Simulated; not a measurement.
Runs of the program on CuO. The typed cell holds 8 atoms: a = 2.900 Å, b = 5.129 Å, c = 5.643 Å, α = 93.94°, β = 101.64°, γ = 97.69°.

```csv
task,level,U,cell,cutoff (eV),points for each segment of the path,hubbard projectors,double counting,gap on the mesh (eV),pressure (GPa),relaxed volume (Å³/atom),largest force (eV/Å)
band structure,PBEsol+U,Cu d U = 4.5 eV,as given,420,10,ortho-atomic (the default),fll (the default),none,2.6,-,2.58
relaxation of cell and atoms,PBEsol,-,relaxed from: atom 8 moved 0.30 Å,420,-,-,-,none,0.0,(b),-
relaxation of cell and atoms,RPBE,-,relaxed from: atom 8 moved 0.30 Å,420,-,-,-,none,0.0,(a),-
band structure,r2SCAN,-,as given,500,10,-,-,none,1.9,-,2.58
relaxation of cell and atoms,LDA,-,relaxed from: atom 8 moved 0.30 Å,420,-,-,-,none,0.0,10.27,-
relaxation of cell and atoms,BLYP,-,relaxed from: atom 8 moved 0.30 Å,420,-,-,-,none,0.0,11.65,-
```

Alike in all rows: potentials or basis built-in PAW; no spin polarisation; k mesh 9 × 5 × 5; smearing fermi-dirac 0.05 eV.

Q: Fill in the values left out.

A: (a) 11.61; (b) 10.67.

Caveats: the run has no spin polarisation; the PAW data sets come from PBE, with cores solved anew for the run's functional, which leaves a small shift of forces and pressure; semilocal functionals often make such compounds metallic where correlation or magnetic order opens a gap, which also shifts bond lengths (some runs); the plane-wave basis is chosen anew once the cell has moved, so the energies of steps on either side of that aren't comparable (some runs); forces of over 1 eV/Å show positions far from the minimum, so gaps and moduli don't describe the material at rest (some runs); U without spin polarisation on a metal has little footing (some runs).

A gap of «none» marks a metal or a gap under the smearing width.

Runs at the PBE level aren't shown here.

Wall time of the runs with 8 atoms in the input: PBEsol+U band structure, 56 s; r2SCAN band structure, 91 s; BLYP cell relaxation, 11 min; RPBE cell relaxation, 11 min; PBEsol cell relaxation, 12 min; LDA cell relaxation, 12 min. They ran on 4 threads of Arm Neoverse N1 or Arm Neoverse V1. Launch command: `dft run input.yaml --threads 4 --pin off --max-ram 11264MiB --backend cpu --events-out ev --progress --plain --runs-dir out`. Each time covers all that its run computed. The hosts were shared, so the times are rough. The program was a development build.
